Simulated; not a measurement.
BaScO2F (P4/mmm) from a database of computed structures at its r2SCAN geometry, run at 4 levels of theory. No spin polarisation and no zero-point or thermal motion.

The LDA input:
```yaml
crystal:
  lattice:
    - [4.1635583613, 0.0, 0.0]
    - [0.0, 4.1635583613, 0.0]
    - [0.0, 0.0, 4.161234215]
  atoms:
    - { symbol: Ba, position: [0.5, 0.5, 0.5] }
    - { symbol: Sc, position: [0.0, 0.0, 0.0] }
    - { symbol: O, position: [0.5, 0.0, 0.0] }
    - { symbol: O, position: [0.0, 0.5, 0.0] }
    - { symbol: F, position: [0.0, 0.0, 0.5] }
kpoints:
  mp_grid: { grid: [6, 6, 6] }
  band_path:
    path:
      - [0.0, 0.0, 0.0]
      - [0.0, 0.5, 0.0]
      - [0.5, 0.5, 0.0]
      - [0.0, 0.0, 0.5]
      - [0.0, 0.5, 0.5]
      - [0.5, 0.5, 0.5]
    npoints: 1
hamiltonian:
  xc: lda
scf:
  occupations: { method: fixed }
  n_extra_bands: 5
output:
  forces: true
  stress: true
  eigenvalues: true
```

Main results, then, where recorded, the levels near the gap in eV from the Fermi energy (columns number the bands from 0), one row a point of the path (Γ, X, M, Z, R, A):
```
Crystal: 5 atoms, lattice volume = 72.136 Å³
Symmetry: 16 space group operations
Space group: P4/mmm (ITA 123)
```
```
Basis set: ecut = 420 eV, 1365 PW (Γ)
k-points: 40 of 216
SCF 1 converged in 7 iterations: F = -9782.666104 eV  dr2 = 2.35e-8
Free energy (F): -9782.666104 eV
Fermi energy:    9.170065 eV
--- Stress (GPa, compression-positive) ---
       -6.411888       0.000000       0.000000
        0.000000      -6.411888       0.000000
        0.000000       0.000000      -6.705155
  P = ⅓ Tr σ = -6.5096 GPa (-65.096 kbar)
```
```tsv
band_17	band_18	band_19	band_20	band_21	band_22
-1.117	-0.351	-0.351	3.014	3.014	3.240
-1.764	-1.562	-1.099	3.326	4.807	4.873
-2.466	-2.466	-0.061	4.438	4.899	4.899
-2.004	-0.484	-0.484	3.629	4.207	4.207
-1.193	-1.154	-0.931	3.940	5.160	5.228
-1.308	-1.308	0.000	4.354	5.360	5.360
```

The LDA gap is indirect, 3.01 eV (A to Γ), below the direct gap of 3.36 eV at Γ.

r2SCAN. Against the first input these blocks differ (the band path and keys that only write files left aside):
```yaml
hamiltonian:
  xc: r2scan
```

```
Basis set: ecut = 500 eV, 1839 PW (Γ)
k-points: 40 of 216
SCF 1 converged in 8 iterations: F = -10062.450181 eV  dr2 = 6.55e-9
Free energy (F): -10062.450181 eV
Fermi energy:    9.283638 eV
--- Stress (GPa, compression-positive) ---
        0.014860       0.000000       0.000000
        0.000000       0.014860       0.000000
        0.000000       0.000000      -0.034990
  P = ⅓ Tr σ = -0.0018 GPa (-0.018 kbar)
```
```tsv
band_17	band_18	band_19	band_20	band_21	band_22
-1.129	-0.372	-0.372	3.621	3.621	3.863
-1.735	-1.533	-1.138	3.926	5.423	5.426
-2.413	-2.413	-0.061	5.070	5.450	5.450
-1.965	-0.507	-0.507	4.246	4.759	4.759
-1.224	-1.159	-0.943	4.494	5.719	5.765
-1.314	-1.314	0.000	5.024	5.898	5.898
```

With r2SCAN the valence top lies at A and the conduction bottom at Γ, 3.62 eV higher; the smallest vertical gap, at Γ, is 3.99 eV. The mean stress is close to zero (0.00 GPa).

Question: In the first input these blocks are replaced (the band path and keys that only write files left aside):
```yaml
crystal:
  # lattice and atoms as above
  host: atoms
kpoints:
  mp_grid: { grid: [4, 4, 4] }
hamiltonian:
  xc:
    exchange: pbe
    correlation: pbe
    exx: { coeff: inverse_dielectric }
```
What comes out?

Answer:
```
ε∞ on k-mesh 4×4×4 of a primitive cell: xx 4.3462, yy 4.3462, zz 3.8171; 3/Tr ε∞, of that cell with its empty space = 0.23981620739645385
Basis set: ecut = 420 eV, 1365 PW (Γ)
k-points: 18 of 64
SCF 1 stopped early in 3 iterations: F = -10037.791526 eV  dr2 = 1.29e-4
SCF 2 stopped early in 7 iterations: F = -10041.913514 eV  dr2 = 4.46e-6
hybrid outer 1: dexx = +3.015e-2 eV, tail = 4.78e-5 eV
SCF 3 converged in 5 iterations: F = -10041.913534 eV  dr2 = 4.74e-9
hybrid outer 2: dexx = +2.643e-6 eV, tail = 3.32e-8 eV, Δε = 2.99e-3 eV
Free energy (F): -10041.913535 eV
Fermi energy:    8.253282 eV
--- Stress (GPa, compression-positive) ---
       -0.319497       0.000000       0.000000
        0.000000      -0.319497       0.000000
        0.000000       0.000000      -0.242667
  P = ⅓ Tr σ = -0.2939 GPa (-2.939 kbar)
```
```tsv
band_17	band_18	band_19	band_20	band_21	band_22
-1.143	-0.406	-0.406	5.491	5.491	5.630
-1.773	-1.626	-1.287	5.893	7.063	7.564
-2.512	-2.512	-0.069	6.846	7.577	7.577
-2.009	-0.567	-0.567	6.143	6.816	6.816
-1.383	-1.170	-1.005	6.461	7.776	7.896
-1.339	-1.339	0.000	6.618	7.742	7.742
```
With DDH-PBE0 the valence top lies at A and the conduction bottom at Γ, 5.49 eV higher; the smallest vertical gap, at Γ, is 5.90 eV. The mean stress, -0.3 GPa, is small, and the program warns that its thresholds are loose for a hybrid's stress.

Question: In the first input these blocks are replaced (the band path and keys that only write files left aside):
```yaml
kpoints:
  mp_grid: { grid: [4, 4, 4] }
hamiltonian:
  xc: pbe0
```
What comes out?

Answer:
```
Basis set: ecut = 420 eV, 1365 PW (Γ)
k-points: 18 of 64
SCF 1 stopped early in 3 iterations: F = -10037.791544 eV  dr2 = 1.29e-4
SCF 2 stopped early in 7 iterations: F = -10042.096883 eV  dr2 = 5.24e-6
hybrid outer 1: dexx = +3.399e-2 eV, tail = 5.60e-5 eV
SCF 3 converged in 5 iterations: F = -10042.096908 eV  dr2 = 6.76e-9
hybrid outer 2: dexx = +3.398e-6 eV, tail = 4.40e-8 eV, Δε = 3.36e-3 eV
Free energy (F): -10042.096908 eV
Fermi energy:    8.194875 eV
--- Stress (GPa, compression-positive) ---
       -0.439582       0.000000       0.000000
        0.000000      -0.439582       0.000000
        0.000000       0.000000      -0.361496
  P = ⅓ Tr σ = -0.4136 GPa (-4.136 kbar)
```
```tsv
band_17	band_18	band_19	band_20	band_21	band_22
-1.145	-0.409	-0.409	5.594	5.594	5.722
-1.774	-1.629	-1.294	6.001	7.157	7.679
-2.515	-2.515	-0.069	6.948	7.692	7.692
-2.010	-0.570	-0.570	6.250	6.927	6.927
-1.391	-1.171	-1.009	6.568	7.888	8.010
-1.340	-1.340	0.000	6.712	7.837	7.837
```
With PBE0 the valence top lies at A and the conduction bottom at Γ, 5.59 eV higher; the smallest vertical gap, at Γ, is 6.00 eV. The mean stress, -0.4 GPa, is small, and the program warns that its thresholds are loose for a hybrid's stress.

Small level splittings and stresses of the hybrids carry the error of their coarser meshes.

Totals of different functionals can't be compared.

Spin-orbit coupling is left out.

Cost: 8 timed runs behind this (inputs of 5 atoms) took 1.8 to 54 s of wall time each (median 10 s), on 4 threads of Arm Neoverse V1. Among them: LDA single point, 1.8 s; PBE band structure, 2.4 s; r2SCAN single point, 3.8 s; PBE relaxation, 7.5 s; r2SCAN relaxation, 13 s; PBE0 single point, 38 s. Launch command: `dft run input.yaml --threads 4 --pin off --max-ram 5529MiB --backend cpu --events-out ev --progress --plain --runs-dir out`. This isn't a like-for-like benchmark. The machines were shared, so the times are rough. The program was a development build.
